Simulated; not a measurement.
KPH₃O₃F: checking a database structure before trusting its electric field gradients

The cell is a structure deposited in the COD, atoms as given.

Space group P2_1/c (No. 14); a = 6.4674, b = 11.0400, c = 7.8410 Å, β = 125.24°.

| site | Wyckoff | site symmetry | x | y | z |
| --- | --- | --- | --- | --- | --- |
| K | 4e | 1 | 0.9324 | 0.8198 | 0.0511 |
| H5 | 4e | 1 | 0.7070 | 0.5460 | 0.1020 |
| H9 | 4e | 1 | 0.4180 | 0.7480 | 0.5410 |
| H13 | 4e | 1 | 0.7010 | 0.4480 | 0.7760 |
| P | 4e | 1 | 0.6008 | 0.5449 | 0.7959 |
| O21 | 4e | 1 | 0.6204 | 0.6523 | 0.6863 |
| O25 | 4e | 1 | 0.3376 | 0.5084 | 0.7216 |
| O29 | 4e | 1 | 0.7700 | 0.5761 | 0.0344 |
| F | 4e | 1 | 0.2428 | 0.7632 | 0.4496 |

One atom of each set is listed.

Computed with an electronic-structure code: DFT, PBE, plane waves and PAW, scalar-relativistic, 420 eV cutoff, Γ-centred 5×3×4 k-points, Fermi–Dirac smearing 0.02 eV.

Q: Do the atoms and the cell lie near the calculated equilibrium?

A: No. The largest force is 5.8 eV/Å, on atom 6 (H: 1 O at 0.90 Å; also 1 O at 1.68 Å), and the pressure is 9.0 GPa, with principal stresses up to 13 GPa in size. Bonds to hydrogen as short as 0.90 Å are the usual result of locating hydrogen with X-rays, and they can account for much of this: hydrogen has to be relaxed before the gradients can be taken for those of the compound.

Run time: the run behind this (36 atoms in its input) took 3.4 min on one thread of Arm Neoverse V1, with a peak memory of 1.3 GiB. The command was `dft run input.yaml --threads 1 --pin off --max-ram 3072MiB --backend cpu --events-out ev --progress --plain --runs-dir out`. The host was shared with other jobs. The program was a development build.
